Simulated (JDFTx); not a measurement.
**HfRu under changes of volume**

One of the cells (16.896 Å³/atom); the others are scaled copies at fixed shape and fractional positions:

```
CELL_PARAMETERS angstrom
3.23300 0.00000 0.00000
0.00000 3.23300 0.00000
0.00000 0.00000 3.23300
ATOMIC_POSITIONS crystal
Hf 0.00000 0.00000 0.00000
Ru 0.50000 0.50000 0.50000
```

```yaml
Program: JDFTx 1.7.0 (patched build)
Functional: PBE
Potentials_or_basis: PseudoDojo-SR-PBE-0.5-standard
Cutoff: 1143 eV
Density_cutoff: 9143 eV
k_mesh: 8 × 8 × 8
Occupations: fermi-dirac, width 0.05 eV
Spin: no spin polarisation
```

| volume (Å³/atom) | energy over the lowest point (meV/atom) | pressure (GPa) |
| --- | --- | --- |
| 15.882 | ? | ? |
| 16.220 | 32.96 | 12.1 |
| 16.558 | 12.38 | 7.2 |
| 16.896 | 1.71 | 2.8 |
| 17.234 | 0.00 | -1.2 |
| 17.572 | 6.33 | -4.8 |
| 17.910 | 19.86 | -8.0 |

Question: What does the run at 15.882 Å³/atom give?

Answer: Energy over the lowest point 64.38 meV/atom; pressure 17.4 GPa.

Worked out: A Birch-Murnaghan fit of order 3 (a polynomial in V^(-2/3)) to the other rows has its minimum at 17.13 Å³/atom with B0 = V·E''(V) = 199 GPa and B' = 4.4. It gives 64.63 meV/atom at 15.882 Å³/atom, against the run's 64.38, and -dE/dV = 17.8 GPa, against 17.4.

Energies are extrapolated to zero smearing.

Cost: 7 timed runs behind this (PBE equation of state; inputs of 2 atoms) needed 60 to 80 s of wall time each (median 66 s), on one thread of Intel Xeon Platinum 8488C (Sapphire Rapids). Launch command: `jdftx -c 1 -i HfRu.in -o HfRu.out`. The hosts were shared, so the times are rough.
